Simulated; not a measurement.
Runs of the program on KMnF3. The structure is cubic, space group Pm-3m (No. 221). Conventional cell: a = 4.189 Å, b = 4.189 Å, c = 4.189 Å, α = 90.00°, β = 90.00°, γ = 90.00°. Mn (site symmetry m-3m) is surrounded by 6 F at 2.09 Å. K (site symmetry m-3m) is surrounded by 12 F at 2.96 Å. F (site symmetry 4/mmm) is surrounded by 2 Mn at 2.09 Å.

```csv
task,level,cell,cutoff (eV),points for each segment of the path,gap on the mesh (eV),pressure (GPa),moment (μB),relaxed volume (Å³/atom)
relaxation of cell and atoms,PBEsol,relaxed,420,-,1.05,0.0,5.00,14.62
relaxation of cell and atoms,LDA,relaxed,420,-,(a),0.0,5.00,(b)
band structure,PBEsol,as given,420,14,1.07,-0.4,5.00,-
band structure,r2SCAN,as given,500,14,2.02,-0.1,5.00,-
band structure,LDA,as given,420,14,0.89,(c),5.00,-
relaxation of cell and atoms,r2SCAN,relaxed,500,-,2.02,0.0,5.00,14.69
```

Alike in all rows: potentials or basis built-in PAW; spin collinear, ferromagnetic start; k mesh 6 × 6 × 6; smearing fermi-dirac 0.05 eV.

Estimate the missing entries.

(a) 0.76; (b) 13.77; (c) -4.7.

Caveats: a cell with one magnetic atom can't hold antiferromagnetic order, which such compounds often take; the PAW data sets come from PBE, with cores solved anew for the run's functional, which leaves a small shift of forces and pressure; the plane-wave basis is chosen anew once the cell has moved, so the energies of steps on either side of that aren't comparable (some runs); the magnetic or orbital state may not be the lowest (some runs).

A k mesh can miss the band edges.

Runs at the PBE level aren't shown here.

Wall time of the runs with 5 atoms in the input: PBEsol band structure, 2.6 s; LDA band structure, 3.2 s; PBEsol cell relaxation, 3.8 s; r2SCAN band structure, 5.4 s; LDA cell relaxation, 6 s; r2SCAN cell relaxation, 6.5 s. They ran on 2 threads of AMD EPYC 9R45 (Zen 5). Launch command: `dft run input.yaml --threads 2 --pin off --max-ram 5632MiB --backend cpu --events-out ev --progress --plain --runs-dir out`. This isn't a like-for-like benchmark. The hosts were shared, and the program was a development build.
